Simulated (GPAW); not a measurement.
# CuO (P1) in GPAW: reference runs

Aim: a first look at CuO with PBE, on the cell as given.

All numbers are computed with GPAW 26.7.0; they aren't measurements. Logs are shortened: lines on timing, memory, paths and dates and some standing lists are left out, and cuts for length are marked. The log counts tension as positive stress, the text compression.

### Step 1. The cell of the first run

The typed cell holds 2 atoms: a = 2.993 Å, b = 2.993 Å, c = 2.993 Å, α = 60.00°, β = 60.00°, γ = 60.00°.

The cell comes from a database or a generator and needn't be the stable form of this composition.

### Step 2. Single point, PBE (atom 2 moved 0.45 Å)

Contents of run.py:

```python
from ase import Atoms
from ase.dft.bandgap import bandgap
from ase.io import write
from ase.units import Bohr, GPa
from gpaw import GPAW, PW
from gpaw.elf import elf_from_dft_calculation

atoms = Atoms(['Cu', 'O'],
              cell=[[0.0, 2.11656, 2.11656],
                    [2.11656, 0.0, 2.11656],
                    [2.11656, 2.11656, 0.0]],
              scaled_positions=[[0.02949772, 0.02810087, 0.90802599],
                                [0.47050228, 0.47189913, 0.59197401]],
              pbc=True)

calc = GPAW(mode=PW(800),
            xc='PBE',
            kpts={'size': (11, 11, 11), 'gamma': True},
            occupations={'name': 'fermi-dirac', 'width': 0.05},
            nbands=19,
            convergence={'density': 1e-05, 'energy': 1e-05},
            maxiter=150,
            txt='gpaw.txt')
atoms.calc = calc
energy = atoms.get_potential_energy()
forces = atoms.get_forces()
stress = atoms.get_stress()
calc.write('gs.gpw')
write('result.traj', atoms)
print(f'Energy: {energy:.6f} eV')
print('Forces (eV/A):')
print(forces.round(4))
print('Stress (GPa):', (stress / GPa).round(3))
print('Fermi level:', round(calc.get_fermi_level(), 4), 'eV')
print(f'Gap: {bandgap(calc)[0]:.4f} eV, direct: {bandgap(calc, direct=True)[0]:.4f} eV')

# fields on the real-space grid
write('density.cube', atoms, data=calc.get_pseudo_density() * Bohr**3)
write('potential.cube', atoms, data=calc.get_electrostatic_potential())
write('elf.cube', atoms, data=elf_from_dft_calculation(calc).data)
```

Potentials or basis: GPAW PAW data sets (gpaw-data 1.2.1), pw.

Command:

```console
OMP_NUM_THREADS=1 python run.py
```

gpaw.txt:

```text
__  _  _
 | _ |_)|_||  |
 |__||  | ||/\| - 26.7.0

Input parameters:
  mode=PW(ecut=800.0),
  convergence={'density': 1e-05, 'energy': 1e-05},
  kpts=MonkhorstPack(size=(11, 11, 11), gamma=True),
  maxiter=150,
  nbands=19,
  occupations=Occupations(name='fermi-dirac', width=0.05),
  xc=XC(name='PBE')

Diagonalizing LCAO Hamiltonian
Converting LCAO to pw mode

        O

       Cu

Atoms  # Å, Bohr magnetons
|   | symbol |        x |        y |        z |    initial magnetic moments |
|---|--------|----------|----------|----------|-----------------------------|
| 0 |     Cu | 1.981369 | 1.984325 | 0.121911 | ( 0.0000,  0.0000,  0.0000) |
| 1 |      O | 2.251751 | 2.248795 | 1.994649 | ( 0.0000,  0.0000,  0.0000) |

Unit cell  # Å
| periodic |        x |        y |        z |  lengths |    angles |
|----------|----------|----------|----------|----------|-----------|
|      yes | 0.000000 | 2.116560 | 2.116560 | 2.993268 | 60.000000 |
|      yes | 2.116560 | 0.000000 | 2.116560 | 2.993268 | 60.000000 |
|      yes | 2.116560 | 2.116560 | 0.000000 | 2.993268 | 60.000000 |

Number of symmetries: 1
Symmetry operations  # r_c * U_cc + t_c -> r_c
|   | kind |            matrix            |
|---|------|------------------------------|
| 0 |  E   |  1, 0, 0,  0, 1, 0,  0, 0, 1 |

BZ-sampling:
  Number of BZ points: 1331
  Number of IBZ points: 666

  Monkhorst-Pack size: [11, 11, 11]
  Monkhorst-Pack shift: [0, 0, 0]

K-points  # in reciprocal-cell coordinates
|     |                                coordinates |     weight |
|-----|--------------------------------------------|------------|
|   0 | (  0.00000000,   0.00000000,   0.00000000) | 0.00075131 |
|   1 | (  0.00000000,   0.00000000,   0.09090909) | 0.00150263 |
|   2 | (  0.00000000,   0.00000000,   0.18181818) | 0.00150263 |
|   3 | (  0.00000000,   0.00000000,   0.27272727) | 0.00150263 |
|   4 | (  0.00000000,   0.00000000,   0.36363636) | 0.00150263 |
|   5 | (  0.00000000,   0.00000000,   0.45454545) | 0.00150263 |
|   6 | (  0.00000000,   0.09090909,  -0.45454545) | 0.00150263 |
|   7 | (  0.00000000,   0.09090909,  -0.36363636) | 0.00150263 |
|   8 | (  0.00000000,   0.09090909,  -0.27272727) | 0.00150263 |
|   9 | (  0.00000000,   0.09090909,  -0.18181818) | 0.00150263 |
| ... |                                            |            |
| 665 | (  0.45454545,   0.45454545,   0.45454545) | 0.00150263 |

Plane wave coefficients: 986
Cutoff: 800.0 eV

Spin-components: 1 (collinear spins)
Bands:           19
Projectors:      11
Spin-degeneracy: 2
Datatype:        complex128

Parallelization:
  kpt:    1
  domain: 1
  band:   1

Density:
  Valence electrons: 17.0
  Components: 1
  Grid points: [20 20 20]
  Charge: 0.0  # |e|

Potential:
  Grid points: [20 20 20]

species:
  Cu:
    name:    Copper
    Z:       29.0
    valence: 11
    core:    18
    charge:  0.0  # [|e|]
    compensation charges:
      type: gauss
      rc: 0.33  # [Å]
      lmax: 2
    cutoffs:
      filter: 2.06  # [Å]
      core: 2.43  # [Å]
    projectors
    | kind |    occ | energy [eV] | rcut [Å] |
    |------|--------|-------------|----------|
    |   4s |  1.000 |      -4.609 |    1.164 |
    |   4p |  0.000 |      -0.698 |    1.164 |
    |   3d | 10.000 |      -5.039 |    1.058 |
    |    s |        |      22.603 |    1.164 |
    |    p |        |      26.513 |    1.164 |
    |    d |        |      22.172 |    1.058 |

    Using partial waves for Cu as LCAO basis

  O:
    name:    Oxygen
    Z:       8.0
    valence: 6
    core:    2
    charge:  0.0  # [|e|]
    compensation charges:
      type: gauss
      rc: 0.21  # [Å]
      lmax: 2
    cutoffs:
      filter: 1.17  # [Å]
      core: 0.83  # [Å]
    projectors
    | kind |    occ | energy [eV] | rcut [Å] |
    |------|--------|-------------|----------|
    |   2s |  2.000 |     -23.961 |    0.688 |
    |   2p |  4.000 |      -9.029 |    0.598 |
    |    s |        |       3.251 |    0.688 |
    |    p |        |      18.182 |    0.598 |
    |    d |        |       0.000 |    0.619 |

    Using partial waves for O as LCAO basis

Reference energy: -47062.304142  # eV

eigensolver:
  PPCG
  Converge bands: occupied
  niter=2

density mixing:
  MSR1-Mixer
  Pratt-step length: 0.05
  Maximum mixing coefficient: 0.75
  Old densities: 10
  SVD Regularization: 0.005
  Good broyden scale: 1.0
  Trust region scale: 1.0
  Backstep threshold: 4.0
  History deletion threshold: 6.0
  Fourier metric: weight=20.0, sigma=0.015

occupation numbers:
  Fermi-Dirac:
    width: 0.0500  # eV

poisson solver:
  ecut: 6400.0  # eV

xc functional:
  name: PBE with 2 nearest neighbor stencil

convergence criteria:
- Maximum integral of absolute [dens]ity change: 1e-05 electrons / valence electron
- Maximum [total energy] change in last 3 cyles: 1e-05 eV / valence electron
- Maximum integral of absolute [eigenst]ate change: 4e-08 eV^2 / valence electron
maximum number of iterations: 150

SCF iterations
|iter     | |      energy | eigst |  dens |
|---------|-|-------------|-------|-------|
|iter:   1| |  -12.220332 | +0.08 |       |
|iter:   2| |  -11.041902 | -2.09 | -0.90 |
|iter:   3| |   -9.273162 | -1.45 | -0.98 |
|iter:   4| |   -9.246623 | -3.62 | -1.62 |
|iter:   5| |   -9.227441 | -3.18 | -1.77 |
|iter:   6| |   -9.226713 | -4.55 | -2.62 |
|iter:   7| |   -9.226716 | -5.51 | -3.05 |
|iter:   8| |   -9.226708c| -6.58 | -3.53 |
|iter:   9| |   -9.226708c| -8.28c| -4.53 |
|iter:  10| |   -9.226708c| -8.19c| -5.03c|

Converged in 10 steps
Energy contributions relative to reference atoms: (reference = -47062.304142)

Energy contributions:
  Kinetic:           8.025665
  Coulomb:          -9.051322
  Zero:              0.304585
  External:          0.000000
  Xc:               -8.495331
  Entropy:          -0.020608
  Spinorbit:         0.000000
  ----------------------------
  Free energy:      -9.237012
  Extrapolated:     -9.226708

dipole moment: (-0.756205, -0.738318, -8.416983)  # |e|*Ang

Fermi level: 7.070
Eigenvalues  # (at kpt = [0.000, 0.000, 0.000])
| band index |      eig [eV] | occ [0-2] |
|------------|---------------|-----------|
|          0 |       -12.647 |     2.000 |
|          1 |         2.499 |     2.000 |
|          2 |         2.553 |     2.000 |
|          3 |         3.190 |     2.000 |
|          4 |         4.561 |     2.000 |
|          5 |         4.595 |     2.000 |
[... 9 lines left out ...]
|         15 |        29.040 |     0.000 |
|         16 |        29.837 |     0.000 |
|        ... |               |           |
|         18 |        32.010 |     0.000 |

No gap
No difference between direct/indirect transitions

Forces  # eV/Ang
|        x |        y |        z |
|----------|----------|----------|
|  0.74870 |  0.68532 | -0.49373 |  # Cu   0
| -0.74882 | -0.68543 |  0.49385 |  # O    1

Stress tensor  # eV/Ang^3
|         x |         y |         z |
|-----------|-----------|-----------|
| -0.142382 |  0.031633 | -0.026496 |
|  0.031633 | -0.136420 | -0.025113 |
| -0.026496 | -0.025113 | -0.117439 |

# Writing to gs.gpw (mode='')
```

Wall time 6.1 min (1 thread of Intel Xeon at 2.50GHz (Skylake/Cascade Lake), shared host); peak memory 0.48 GiB.

Results:

| Item | Value |
| --- | --- |
| Free energy | -9.2370 eV |
| Pressure | 21.2 GPa |
| Largest force | 1.129 eV/Å |
| Band gap on the k mesh | none (metal or under the smearing width) |

Forces on the atoms (eV/Å):
```
Cu   0.749  0.685 -0.494
O   -0.749 -0.685  0.494
```

Stress tensor (GPa, compression positive):
```
22.81 -5.07  4.25
-5.07 21.86  4.02
 4.25  4.02 18.82
```

Caveat: with this Cu data set, volumes or pressures lay over 1.5 % or 2 GPa off other programs in two to four cells of ten; so large a pressure means that the cell lies far from this level's equilibrium, or that cutoff or potentials fall short; an odd number of electrons without spin polarisation forces a metal; a magnetic or distorted state may lie lower; the run has no spin polarisation; semilocal functionals often make such compounds metallic where correlation or magnetic order opens a gap, which also shifts bond lengths.
